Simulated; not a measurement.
FeI2:

```
I Fe
1.0
     4.04000    0.00000    0.00000
    -2.02000    3.49874    0.00000
     0.00000    0.00000    6.75000
I Fe
2 1
Direct
  0.66667 0.33333 0.75000
  0.33333 0.66667 0.25000
  0.00000 0.00000 0.00000
```

Alike in all runs: program unnamed; functional PBEsol; potentials or basis built-in PAW; cutoff 420 eV (not typed: the program's choice for these potentials); k mesh 8 × 8 × 4; occupations fermi-dirac, width 0.05 eV.

Starts and where they ended:

```tsv
start	free energy over the lowest (meV/atom)	net moment (μB)	site or absolute moments (μB)	gap
collinear spin, ferromagnetic start of up to 3 μB	0.0	4.00	I +0.16; Fe +3.47	none (metal or under the smearing width)
collinear spin, ferromagnetic start of up to 4.5 μB	0.0	4.00	I +0.16; Fe +3.47	none (metal or under the smearing width)
collinear spin, random start of up to 3.42 μB	0.0	-4.00	I -0.16; Fe -3.47	none (metal or under the smearing width)
no spin polarisation	441.5	-	-	-
```

Allowing spin polarisation gains 441 meV/atom. A still lower state may exist.

Caveats: semilocal functionals often make such compounds metallic where correlation or magnetic order opens a gap, which also shifts bond lengths (some runs).

Run times: 4 timed runs behind this (PBEsol single point; inputs of 3 atoms) needed 3.6 to 11 s of wall time each, on 2 threads of Arm Neoverse V2. Launch command: `dft run input.yaml --threads 2 --pin off --max-ram 5632MiB --backend cpu --events-out ev --progress --plain --runs-dir out`. The hosts were shared, and the program was a development build.
